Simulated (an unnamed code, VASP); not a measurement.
MoSe2 in VASP and in the unnamed code

File INCAR:

```
SYSTEM = MoSe2
PREC     = Accurate       ! precision mode
ENCUT    = 520            ! plane-wave cutoff, eV
EDIFF    = 1E-6           ! SCF threshold, eV
ISMEAR   = 0              ! smearing method
SIGMA    = 0.05           ! smearing width, eV
LREAL    = .False.        ! projectors in reciprocal space
LASPH    = .True.         ! aspherical terms in the spheres
NELM     = 150            ! most SCF steps
ALGO     = Normal         ! electronic algorithm
ISIF     = 2              ! what is computed and relaxed
LWAVE    = .False.        ! write WAVECAR
LCHARG   = .False.        ! write CHGCAR
ISPIN    = 2              ! spin polarisation
MAGMOM   = 2 0 0          ! initial moments
LORBIT   = 11             ! projections on sites
LMAXMIX  = 4              ! l up to which the mixer works
GGA      = PS             ! functional
NBANDS   = 24             ! bands
```

The input KPOINTS:

```
regular mesh
0
Gamma
  7 7 7
  0 0 0
```

Contents of POSCAR:

```
MoSe2
1.0
    1.6460005300      0.9503188500      6.4639983700
   -1.6460005300      0.9503188500      6.4639983700
    0.0000000000     -1.9006377000      6.4639983700
Mo Se
1 2
Direct
    0.6667000000      0.6667000000      0.6667000000
    0.2503666667      0.2503666667      0.2503666667
    0.4167000000      0.4167000000      0.4167000000
```

Input for the unnamed code:

```yaml
crystal:
  lattice:
    - [1.64600053, 0.95031885, 6.46399837]
    - [-1.64600053, 0.95031885, 6.46399837]
    - [0.0, -1.9006377, 6.46399837]
  atoms:
    - { symbol: Mo, position: [0.6667, 0.6667, 0.6667], spin: 2.0 }
    - { symbol: Se, position: [0.2503666667, 0.2503666667, 0.2503666667] }
    - { symbol: Se, position: [0.4167, 0.4167, 0.4167] }
basis:
  ecutwfc: 420
  ecutrho_ratio: 4
kpoints:
  mp_grid: { grid: [7, 7, 7] }
hamiltonian:
  xc: pbesol
scf:
  occupations: { method: gaussian, width: 0.05 }
  lower_state_search: "off"
  max_iter: 150
output:
  forces: true
  stress: true
  eigenvalues: true
  populations: true
  hubbard: { sites: [{ site: 0, l: d }] }
magnetization:
  spin_polarized: true
```

Alike in both runs: task single point; functional PBEsol; k mesh 7 × 7 × 7; occupations gaussian, width 0.05 eV; collinear spin.

|  | VASP | unnamed code |
| --- | --- | --- |
| version | VASP 6.6.1 | unnamed code |
| potentials or method | VASP PAW PBE potentials, release 64 (Mo_sv, Se) | scalar-relativistic, plane waves, PAW |
| plane-wave cutoff (eV) | 520 | 420 |
| valence electrons in the cell | 26 | 46 |

|  | VASP | unnamed code | unnamed code less VASP |
| --- | --- | --- | --- |
| gap on the k mesh at the Fermi level (eV) | 1.04 | 1.04 | +0.005 |
| least direct gap on the mesh (eV) | 1.82 | 1.82 | -0.002 |
| pressure (GPa) | 3.3 | 2.9 | -0.37 |
| largest component of the traceless stress (GPa) | 3.66 | 3.58 | -0.075 |
| rms of the force components (eV/Å) | 0.384 | 0.360 | -0.0242 |
| net moment per atom (μB) | 0.00 | 0.00 | 0.000 |

Atom by atom the forces differ by 0.024 eV/Å (rms over components). The two sets of potentials don't hold the same shells in valence. The unnamed code warned: «seeded_moment_not_kept».

Caveats: the PAW data sets were made with another functional, which shifts forces and pressure a little (VASP); an odd mesh through Γ misses points on the zone boundary, where band edges often lie. PBEsol gaps usually lie below the measured ones, often by a third to a half.

Cost of the runs:

|  | VASP | unnamed code |
| --- | --- | --- |
| wall time | not given | 6.3 s |
| run on | 1 core | 2 threads |
| processor | AMD EPYC 9R45 (Zen 5) | Intel Xeon 6975P-C (Granite Rapids) |
| launch command | `mpirun -np 1 vasp_std > vasp.out` | `dft run input.yaml --threads 2 --pin off --max-ram 3072MiB --backend cpu --events-out ev --progress --plain --runs-dir out` |

Each run was timed once on a shared host, so it is rough. A time includes anything else that the run computed. The unnamed code was a development build.
